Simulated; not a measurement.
The system is MnSe.

```
CELL_PARAMETERS angstrom
0.00000 2.73429 2.73429
2.73429 0.00000 2.73429
2.73429 2.73429 0.00000
ATOMIC_POSITIONS crystal
Se 0.50000 0.50000 0.50000
Mn 0.00000 0.00000 0.00000
```

The cell is a database's computed one.

| Quantity | Value |
| --- | --- |
| Program | unnamed code |
| Task | relaxation of cell and atoms |
| Functional | BLYP |
| Dispersion | D3(BJ) |
| Potentials or basis | built-in PAW |
| Cutoff | 420 eV (not typed: the program's choice for these potentials) |
| k mesh | 8 × 8 × 8 |
| Occupations | fermi-dirac, width 0.05 eV |
| Spin | collinear spin, ferromagnetic start |
| Starting moments | [0.0, 4.0] μB |

At the start: volume 20.44 Å³/atom.

Where does the relaxation end?

It ends after 5 steps and the volume is 18.04 Å³/atom (-11.8 %); space group Fm-3m (No. 225, to 0.05 Å); moment 4.33 μB per cell.

Step by step:
| step | energy change (eV) | largest force (eV/Å) | volume (Å³) |
| --- | --- | --- | --- |
| 1 | 0.0000 | 0.0000 | 40.89 |
| 2 | -0.0887 | 0.0000 | 36.21 |
| 3 | -0.0888 | 0.0000 | 36.13 |
| 4 | -0.0888 | 0.0000 | 36.07 |
| 5 | -0.0878 | 0.0000 | 36.07 |

Final structure:
```
Se Mn
1.0
     0.00000    2.62244    2.62244
     2.62244    0.00000    2.62244
     2.62244    2.62244    0.00000
Se Mn
1 1
Direct
  0.50000 0.50000 0.50000
  0.00000 0.00000 0.00000
```

Caveat: the plane-wave basis is chosen anew once the cell has moved, so the energies of steps on either side of that aren't comparable; a cell with one magnetic atom can't hold antiferromagnetic order, which such compounds often take; the PAW data sets come from PBE, with cores solved anew for the run's functional, which leaves a small shift of forces and pressure.

The BLYP+D3(BJ) cell relaxation behind this (2 atoms in its input) took 8.5 s of wall time on 2 threads of Intel Xeon Platinum 8259CL (Skylake/Cascade Lake), with a peak memory of 0.45 GiB. The command was `dft run input.yaml --threads 2 --pin off --max-ram 5632MiB --backend cpu --events-out ev --progress --plain --runs-dir out`. The host was shared, so the time is rough. The program was a development build.
